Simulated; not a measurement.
An input for NaTaO3

```yaml
crystal:
  lattice:
    - [3.862746054, -3.9038505999, 0.0]
    - [3.862746054, 3.9038505999, 0.0]
    - [0.0, 0.0, 7.82031063]
  atoms:
    - { symbol: Na, position: [0.98815264, 0.01184736, 0.25] }
    - { symbol: Na, position: [0.01184736, 0.98815264, 0.75] }
    - { symbol: Na, position: [0.49755946, 0.50244054, 0.25] }
    - { symbol: Na, position: [0.50244054, 0.49755946, 0.75] }
    - { symbol: Ta, position: [0.5, 0.0, 0.5] }
    - { symbol: Ta, position: [0.5, 0.0, 0.0] }
    - { symbol: Ta, position: [0.0, 0.5, 0.5] }
    - { symbol: Ta, position: [0.0, 0.5, 0.0] }
    - { symbol: O, position: [0.96485753, 0.45191542, 0.25] }
    - { symbol: O, position: [0.03514247, 0.54808458, 0.75] }
    - { symbol: O, position: [0.45191542, 0.96485753, 0.75] }
    - { symbol: O, position: [0.54808458, 0.03514247, 0.25] }
    - { symbol: O, position: [0.20843685, 0.79156315, 0.04036991] }
    - { symbol: O, position: [0.79156315, 0.20843685, 0.54036991] }
    - { symbol: O, position: [0.79156315, 0.20843685, 0.95963009] }
    - { symbol: O, position: [0.20843685, 0.79156315, 0.45963009] }
    - { symbol: O, position: [0.29348096, 0.29348096, 0.5] }
    - { symbol: O, position: [0.70651904, 0.70651904, 0.0] }
    - { symbol: O, position: [0.70651904, 0.70651904, 0.5] }
    - { symbol: O, position: [0.29348096, 0.29348096, 0.0] }
kpoints:
  mp_grid: { grid: [4, 4, 3] }
scf:
  max_iter: 75
hamiltonian:
  xc: pbe
  pseudopotentials: { kind: paw }
output:
  forces: true
  stress: true
  populations: true
  efg:
    quadrupole_moments_barn: { Na: 0.104, Ta: 3.17, O: -0.02558 }
    contact_densities: true
```

```sh
dft run input.yaml --threads 1 --pin off --max-ram 3072MiB --backend cpu --events-out ev --progress --plain --runs-dir out
```

Question: What happens when this input is run?

Answer: The program refused the input. The input holds no occupation method. The program says:

```
Error: YAML parse error: `scf.occupations.method` is required: fixed only where the cell keeps a band gap throughout the run, explicit beside scf.occupations.values (under evaluate: without them), else a smearing such as fermi_dirac (scf.occupations.width is optional; its entry in the input reference gives the default)
```

Against a sound input the change was `scf.occupations`: {method: fermi_dirac, width: 0.02} → not typed; `scf.max_iter`: not typed → 75.

With the sound settings the run converges and gives V_zz (10²¹ V/m²) Na1 -0.99 (η 0.78), Na3 0.51 (η 0.69), Ta 0.83 (η 0.70), O9 1.54 (η 0.17), O13 1.53 (η 0.35), O17 1.46 (η 0.22); a site carries the number of its first atom in the input. At this cell the principal stresses reach 5 GPa in size with PBE, which can matter for small gradients. Without spin–orbit coupling the gradients at and beside Ta can be off by some per cent, at some sites by more. With these PAW files V_zz is typically within 2 to 3 % of all-electron values, but misses above 10 % occur on Ta.
